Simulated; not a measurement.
## VO, single point

System: VO, a measured crystal structure (space group Fm-3m, primitive cell doubled); the cell holds 4 atoms. The computed pressure is over 10 GPa in size, so the cell is far from the computed equilibrium volume (the chosen U may not suit it). Source: COD entry 1541575; it may be a high-temperature, high-pressure or metastable form.

All numbers below come from DFT, PBE+U, PAW, plane waves, scalar-relativistic.

Input:

```yaml
crystal:
  lattice:
    - [-2.06, -2.06, -4.12]
    - [2.06, -2.06, 0.0]
    - [-2.06, -2.06, 0.0]
  atoms:
    - { symbol: O, position: [0.0, 0.5, 0.5] }
    - { symbol: O, position: [0.5, 0.0, 0.5] }
    - { symbol: V, position: [0.0, 0.0, 0.0], spin: 2.0 }
    - { symbol: V, position: [0.5, 0.5, 0.0], spin: -2.0 }
  symmetry: { detect: false, time_reversal: true }
magnetization:
  spin_polarized: true
hamiltonian:
  xc: pbe
  pseudopotentials: { kind: paw }
  hubbard:
    sites:
      - { site: 2, l: d, u_eff: 3.25, starting_ns: [{ spin: up, occupation_matrix: s2up }, { spin: down, occupation_matrix: s2down }] }
      - { site: 3, l: d, u_eff: 3.25, starting_ns: [{ spin: up, occupation_matrix: s3up }, { spin: down, occupation_matrix: s3down }] }
    occupation_matrices:
      s2up:
        matrix:
          - [0.999999, 0.0, 0.0, 0.0, 0.0]
          - [0.0, 1.0e-06, 0.0, 0.0, 0.0]
          - [0.0, 0.0, 0.999999, 0.0, 0.0]
          - [0.0, 0.0, 0.0, 0.999999, 0.0]
          - [0.0, 0.0, 0.0, 0.0, 0.999999]
      s2down:
        matrix:
          - [1.0e-06, 0.0, 0.0, 0.0, 0.0]
          - [0.0, 1.0e-06, 0.0, 0.0, 0.0]
          - [0.0, 0.0, 1.0e-06, 0.0, 0.0]
          - [0.0, 0.0, 0.0, 1.0e-06, 0.0]
          - [0.0, 0.0, 0.0, 0.0, 1.0e-06]
      s3down:
        matrix:
          - [0.999999, 0.0, 0.0, 0.0, 0.0]
          - [0.0, 0.999999, 0.0, 0.0, 0.0]
          - [0.0, 0.0, 1.0e-06, 0.0, 0.0]
          - [0.0, 0.0, 0.0, 0.999999, 0.0]
          - [0.0, 0.0, 0.0, 0.0, 1.0e-06]
      s3up:
        matrix:
          - [1.0e-06, 0.0, 0.0, 0.0, 0.0]
          - [0.0, 1.0e-06, 0.0, 0.0, 0.0]
          - [0.0, 0.0, 1.0e-06, 0.0, 0.0]
          - [0.0, 0.0, 0.0, 1.0e-06, 0.0]
          - [0.0, 0.0, 0.0, 0.0, 1.0e-06]
basis:
  ecutwfc: 420
kpoints:
  mp_grid: { grid: [5, 6, 8] }
scf:
  occupations: { method: gaussian, width: 0.1 }
  lower_state_search: "off"
  max_iter: 200
output:
  forces: true
  stress: true
```

Output (shortened):

```
O: projections on atomic orbitals take those of the free atom [He] 2s2 2p4, of charge +0.00 (hamiltonian.pseudopotentials.projection_atoms); the dataset's partial waves leave at most 1.9e-8 of an orbital's norm unspanned inside its sphere
V: projections on atomic orbitals take those of the free atom [Ne] 3s2 3p6 3d3 4s2, of charge +0.00 (hamiltonian.pseudopotentials.projection_atoms); the dataset's partial waves leave at most 5.8e-7 of an orbital's norm unspanned inside its sphere
Pseudopotentials: kind: paw
Pseudopotential: O, paw, valence charge 6, recommended cutoff 420 eV (normal), O.paw
Pseudopotential: V, paw, valence charge 13, recommended cutoff 420 eV (normal), V.paw
Functional definition: PBE
Crystal: 4 atoms, lattice volume = 34.967 Å³
Basis set: ecut = 420 eV, 673 PW (Γ), exchange–correlation on 72×40×40 points (8 copies of the dense FFT grid, shifted against one another)
Bands: 26, of which v1, the nominal top of the filled ones, is band 19 counted from 1 (18 counted from 0)
Symmetry: 1 space group operations
k-points: 122 of 240 (time reversal used)
Non-local potential: O, projectors of the file, l = 0: 2, l = 1: 2, l = 2: 1
Non-local potential: V, projectors of the file, l = 0: 3, l = 1: 2, l = 2: 3, l = 3: 1
Initial density: superposition of atomic densities (chi_scale 0.1, normalization cell, long waves kept (reshape's long-wave potential 0.00 eV rms))
Starting moments: Σ|m| = 4 μB on 2 of 4 sites
Initial wavefunctions: pseudopotential atomic-orbital guess
Functional: x = pbe(κ = 0.804, μ = 0.2195149727645171), c = pbe(β = 0.06672455060314922)
SCF iter   1: F=—  HF=-6952.629847 eV  |F-HF|=—  |Δ(HF+E_count)|=         —  Δρ=1.25e-1 (↑1.25e-1 ↓7.43e-2)  dr2=8.31e0  dr2_m=1.26e0  M=0.689 μB ∫|m|=5.373 μB  β_m=1.00  ethr=3.10e-3  ⟨swp⟩=3.9  Hψ=21720  notcnv=0  defer=2
preconditioner: auto → Kerker (q_TF=auto, 2.766 Å⁻¹)  [metal: Δε(μ)=0.003 eV  Ē_g=10.148 eV  σ=0.100 eV  W_gap=0.02  n_scr=14 (ndim 8)  ℏωp=29.5 eV  f_vac=0.000  D(μ)=2.27/eV (n_scr^D=28)]
spin=Collinear: Kerker preconditioning applied to the charge; magnetization (m = ρ↑ − ρ↓) channel mixes plain (no charge-response kernel on spin).
SCF iter   2: F=—  HF=-6951.628940 eV  |F-HF|=—  |Δ(HF+E_count)|=    1.00e0  Δρ=4.90e-2 (↑3.54e-2 ↓4.90e-2)  dr2=1.64e0  dr2_m=9.43e-2  M=0.258 μB ∫|m|=5.511 μB  β_m=0.30  ethr=3.10e-3  ⟨swp⟩=2.4  Hψ=13615  notcnv=0  defer=340
SCF iter   3: F=—  HF=-6952.307200 eV  |F-HF|=—  |Δ(HF+E_count)|=   6.78e-1  Δρ=2.61e-2 (↑2.27e-2 ↓2.61e-2)  dr2=3.38e-1  dr2_m=8.49e-2  M=0.116 μB ∫|m|=5.373 μB  β_m=0.30  ethr=3.10e-3  ⟨swp⟩=2.4  Hψ=10114  notcnv=0  defer=357
SCF iter   4: F=—  HF=-6953.002088 eV  |F-HF|=—  |Δ(HF+E_count)|=   6.95e-1  Δρ=1.80e-2 (↑1.74e-2 ↓1.80e-2)  dr2=4.59e-2  dr2_m=6.84e-2  M=0.163 μB ∫|m|=5.306 μB  β_m=0.30  ethr=8.89e-4  ⟨swp⟩=2.3  Hψ=10404  notcnv=0  defer=347
SCF iter   5: F=—  HF=-6953.653629 eV  |F-HF|=—  |Δ(HF+E_count)|=   6.52e-1  Δρ=2.95e-2 (↑2.95e-2 ↓2.61e-2)  dr2=4.51e-1  dr2_m=1.66e-1  M=-0.187 μB ∫|m|=5.296 μB  β_m=0.30  ethr=1.21e-4  ⟨swp⟩=2.2  Hψ=11899  notcnv=0  defer=344
SCF iter   6: F=—  HF=-6954.270245 eV  |F-HF|=—  |Δ(HF+E_count)|=   6.17e-1  Δρ=3.18e-2 (↑3.05e-2 ↓3.18e-2)  dr2=5.42e-1  dr2_m=1.80e-1  M=-0.271 μB ∫|m|=5.321 μB  β_m=0.30  ethr=1.21e-4  ⟨swp⟩=2.1  Hψ=9091  notcnv=0  defer=358
SCF iter   7: F=—  HF=-6954.973465 eV  |F-HF|=—  |Δ(HF+E_count)|=   7.03e-1  Δρ=3.62e-2 (↑3.50e-2 ↓3.62e-2)  dr2=6.98e-1  dr2_m=1.70e-1  M=-0.257 μB ∫|m|=5.326 μB  β_m=0.30  ethr=1.21e-4  ⟨swp⟩=2.2  Hψ=8642  notcnv=0  defer=361
SCF iter   8: F=—  HF=-6955.614118 eV  |F-HF|=—  |Δ(HF+E_count)|=   6.41e-1  Δρ=3.83e-2 (↑3.83e-2 ↓3.80e-2)  dr2=6.06e-1  dr2_m=2.06e-1  M=0.267 μB ∫|m|=5.352 μB  β_m=0.30  ethr=1.21e-4  ⟨swp⟩=2.2  Hψ=13172  notcnv=0  defer=361
SCF iter   9: F=—  HF=-6956.196852 eV  |F-HF|=—  |Δ(HF+E_count)|=   5.83e-1  Δρ=3.57e-2 (↑3.37e-2 ↓3.57e-2)  dr2=2.44e-1  dr2_m=1.31e-1  M=0.093 μB ∫|m|=5.381 μB  β_m=1.00  ethr=1.21e-4  ⟨swp⟩=2.2  Hψ=12882  notcnv=0  defer=357
SCF iter  10: F=—  HF=-6956.722179 eV  |F-HF|=—  |Δ(HF+E_count)|=   5.25e-1  Δρ=3.31e-2 (↑2.76e-2 ↓3.31e-2)  dr2=2.56e-1  dr2_m=3.51e-2  M=0.034 μB ∫|m|=5.436 μB  β_m=1.00  ethr=1.21e-4  ⟨swp⟩=2.1  Hψ=13492  notcnv=0  defer=365
SCF iter  11: F=—  HF=-6957.066301 eV  |F-HF|=—  |Δ(HF+E_count)|=   3.44e-1  Δρ=2.26e-2 (↑2.19e-2 ↓2.26e-2)  dr2=1.74e-1  dr2_m=1.02e-2  M=0.010 μB ∫|m|=5.451 μB  β_m=1.00  ethr=1.21e-4  ⟨swp⟩=2.1  Hψ=12686  notcnv=0  defer=377
SCF iter  12: F=—  HF=-6957.264120 eV  |F-HF|=—  |Δ(HF+E_count)|=   1.98e-1  Δρ=2.00e-2 (↑2.00e-2 ↓1.85e-2)  dr2=1.25e-1  dr2_m=5.26e-3  M=0.000 μB ∫|m|=5.459 μB  β_m=1.00  ethr=1.21e-4  ⟨swp⟩=2.1  Hψ=9512  notcnv=0  defer=394
SCF iter  13: F=—  HF=-6957.366938 eV  |F-HF|=—  |Δ(HF+E_count)|=   1.03e-1  Δρ=1.21e-2 (↑1.21e-2 ↓1.12e-2)  dr2=6.15e-2  dr2_m=1.47e-3  M=0.000 μB ∫|m|=5.459 μB  β_m=0.30  ethr=1.21e-4  ⟨swp⟩=2.6  Hψ=12355  notcnv=0  defer=392
Mixer restart at iter 13: flushing history
spin-set hold released at iteration 13 (site moments contracting): the magnetisation degrees of freedom join the quasi-Newton model from the next iteration; the mixer history was flushed
SCF iter  14: F=—  HF=-6957.413109 eV  |F-HF|=—  |Δ(HF+E_count)|=   4.62e-2  Δρ=8.69e-3 (↑8.69e-3 ↓8.08e-3)  dr2=3.12e-2  dr2_m=9.36e-4  M=0.000 μB ∫|m|=5.462 μB  β_m=0.65  ethr=1.21e-4  ⟨swp⟩=2.0  Hψ=7927  notcnv=0  defer=391
SCF iter  15: F=—  HF=-6957.465455 eV  |F-HF|=—  |Δ(HF+E_count)|=   5.23e-2  Δρ=1.19e-3 (↑1.19e-3 ↓1.10e-3)  dr2=1.13e-3  dr2_m=7.83e-5  M=0.000 μB ∫|m|=5.461 μB  β_m=0.69  ethr=8.20e-5  ⟨swp⟩=2.2  Hψ=11766  notcnv=0  defer=389
SCF iter  16: F=—  HF=-6957.465572 eV  |F-HF|=—  |Δ(HF+E_count)|=   1.16e-4  Δρ=5.65e-4 (↑5.65e-4 ↓4.59e-4)  dr2=3.03e-4  dr2_m=1.96e-5  M=0.000 μB ∫|m|=5.460 μB  β_m=0.81  ethr=2.98e-6  ⟨swp⟩=2.0  Hψ=9458  notcnv=0  defer=366
SCF iter  17: F=—  HF=-6957.465569 eV  |F-HF|=—  |Δ(HF+E_count)|=   2.78e-6  Δρ=2.10e-4 (↑2.03e-4 ↓2.10e-4)  dr2=7.62e-5  dr2_m=8.81e-7  M=0.000 μB ∫|m|=5.459 μB  β_m=0.84  ethr=7.97e-7  ⟨swp⟩=2.2  Hψ=8606  notcnv=0  defer=366
SCF iter  18: F=—  HF=-6957.465551 eV  |F-HF|=—  |Δ(HF+E_count)|=   1.79e-5  Δρ=8.32e-5 (↑7.52e-5 ↓8.32e-5)  dr2=1.29e-5  dr2_m=2.34e-7  M=0.000 μB ∫|m|=5.459 μB  β_m=0.92  ethr=2.01e-7  ⟨swp⟩=2.0  Hψ=8069  notcnv=0  defer=366
SCF iter  19: F=—  HF=-6957.465548 eV  |F-HF|=—  |Δ(HF+E_count)|=   2.70e-6  Δρ=4.71e-5 (↑3.68e-5 ↓4.71e-5)  dr2=2.08e-6  dr2_m=8.82e-8  M=0.000 μB ∫|m|=5.459 μB  β_m=0.86  ethr=3.38e-8  ⟨swp⟩=2.1  Hψ=8466  notcnv=0  defer=366
SCF iter  20: F=—  HF=-6957.465548 eV  |F-HF|=—  |Δ(HF+E_count)|=   4.68e-7  Δρ=1.57e-5 (↑9.14e-6 ↓1.57e-5)  dr2=1.38e-7  dr2_m=1.21e-8  M=0.000 μB ∫|m|=5.459 μB  β_m=0.89  ethr=5.49e-9  ⟨swp⟩=2.0  Hψ=9631  notcnv=0  defer=366
iter 21 met the thresholds in force, and the SCF goes on: an eigenvalue changes by 0.09 meV, over its tolerance of 0.06 meV (output.eigenvalues, Limitations)
SCF iter  21: F=-6957.465548 eV  HF=-6957.465548 eV  |F-HF|=1.50e-9  |Δ(HF+E_count)|=   3.92e-8  Δρ=5.28e-6 (↑5.28e-6 ↓4.44e-6)  dr2=1.57e-8  dr2_m=1.50e-9  M=0.000 μB ∫|m|=5.459 μB  β_m=0.95  ethr=2.63e-10  ⟨swp⟩=8.6  Hψ=23823  notcnv=0
iter 22 met the thresholds in force, and the SCF goes on: an eigenvalue changes by 0.09 meV, over its tolerance of 0.06 meV (output.eigenvalues, Limitations)
SCF iter  22: F=-6957.465548 eV  HF=-6957.465548 eV  |F-HF|=5.71e-10  |Δ(HF+E_count)|=   8.14e-9  Δρ=2.04e-6 (↑1.42e-6 ↓2.04e-6)  dr2=2.14e-9  dr2_m=2.38e-10  M=0.000 μB ∫|m|=5.459 μB  β_m=1.00  ethr=4.14e-11  ⟨swp⟩=1.4  Hψ=16060  notcnv=0
Mixer restart at iter 22: flushing history
SCF iter  23: F=-6957.465548 eV  HF=-6957.465548 eV  |F-HF|=8.39e-9  |Δ(HF+E_count)|=   4.13e-9  Δρ=3.12e-6 (↑3.12e-6 ↓2.41e-6)  dr2=9.25e-9  dr2_m=3.30e-10  M=0.000 μB ∫|m|=5.459 μB  ethr=5.64e-12  ⟨swp⟩=1.1  Hψ=18061  notcnv=0
WARN: hamiltonian.hubbard: on 2 of 4 specified blocks the occupation matrix of this SCF's result fails the test of the specified filling. At site 2 ↑ (sites count from 0 in the list of atoms of the cell that this SCF solves) the least filled combination of the orbitals specified full has occupation 0.161, and the fullest combination of the orbitals specified empty has occupation 0.960; the filling counts as kept where the first is at least 0.75 and exceeds the second by more than 0.25. The same holds at site 3 ↓. [...]
SCF 1 converged in 23 iterations: F = -6957.465548 eV  dr2 = 9.25e-9
  greatest PAW one-centre occupation: 1.001 electrons in one spin orbital (limit 2), on the V atom at site 2 (counted from 0), in its partial waves of l = 1
SCF converged after 23 iterations
an eigenvalue changed by more than its tolerance at an iteration that met the thresholds in force, so the SCF went on 2 times, its first undamped step at iteration 22: the last check found none over its tolerance
Magnetization: 0.0000 μB (19.0000 up, 19.0000 down)
Absolute magnetization: 5.4641 μB (∫|ρ↑−ρ↓|, with the PAW one-centre terms)
Spin contamination: 2.7368 ħ² per cell (⟨S²⟩ above its minimum at these occupations)
Per-site moments (μB) at R_I (Å): [(0.0301, 0.8497), (-0.0301, 0.8497), (2.0871, 0.8497), (-2.0871, 0.8497)]
Free energy (F): -6957.465548 eV
Harris-Foulkes:  -6957.465548 eV  (|F-HF|=8.39e-9)
Internal energy: -6957.465548 eV  (E = F + TS)
E sigma→0 (E₀):  -6957.465548 eV
Fermi energy:    18.566433 eV
--- Per-component energies (eV) ---
  E_band       = -184.997747
  E_kinetic    = 1039.536870
  E_local      = -2120.597527  (includes V_loc(G=0)·N_el)
  E_nonlocal   = 20.599080
  E_hartree    = 943.963148
  E_xc         = -410.611390
  E_vxc        = -522.058014  (∫ρ·V_xc dr)
  E_hubbard    = 2.607873  (on-site DFT+U / exact-exchange correction)
  E_vhub       = -6.902992  (the Hubbard potential's part of the band-sum identity)
  E_paw        = -2553.819765  (= ΣΔE_a)
  E_vpaw       = -483.507911  (= ΣTr[D̂ρ^β])
  E_aug_tail   = 0.005512  (compensation charges beyond the density's cutoff)
  E_ewald      = -3879.149348
  E_smearing   = -0.000000  (= −TS)
  E_closure    = -0.000000  (closes the sum)
  Σ components = -6957.465548   (vs F -6957.465548, Δ=0.00e0)
--- Specified on-site occupations, and those of the state reported ---
  electrons in the specified blocks: 7.0000 specified, 7.4577 found
  site 3 (l=d) ↓: largest change of an orbital's occupation 0.9869; electrons 3.0000 specified, 3.2353 found; spectral distance 0.2394
  site 2 (l=d) ↑: largest change of an orbital's occupation 0.9600; electrons 4.0000 specified, 3.2353 found; spectral distance 0.8504
  site 3 (l=d) ↑: largest change of an orbital's occupation 0.1433; electrons 0.0000 specified, 0.4935 found; spectral distance 0.2352
  site 2 (l=d) ↓: largest change of an orbital's occupation 0.1433; electrons 0.0000 specified, 0.4935 found; spectral distance 0.2352
--- Forces (eV/Å), atoms counted from 1 ---
  atom   1  O     -0.00000000    -0.00000000    -0.00000000
  atom   2  O      0.00000000     0.00000000     0.00000000
  atom   3  V      0.00000001     0.00000001     0.00000003
  atom   4  V     -0.00000002    -0.00000002    -0.00000002
  max |Σ_I F_I| component: 1.20e-8 eV/Å
--- Stress (GPa, compression-positive) ---
       52.686535       0.000700      -0.001342
        0.000812      52.686527      -0.001335
       -0.001337      -0.001333      45.478370
  P = ⅓ Tr σ = 50.2838 GPa (502.838 kbar)
```

Among 15 converged runs of this cell from various starts and settings, this end is the lowest found.

A static U favours moments and orbital order; the result depends on U and need not be the measured state. The mesh has less symmetry than the lattice, which lowers the symmetry of the run.

The run took 32 s on 2 threads of Arm Neoverse V2, with other jobs on the host, peak memory 0.62 GiB.
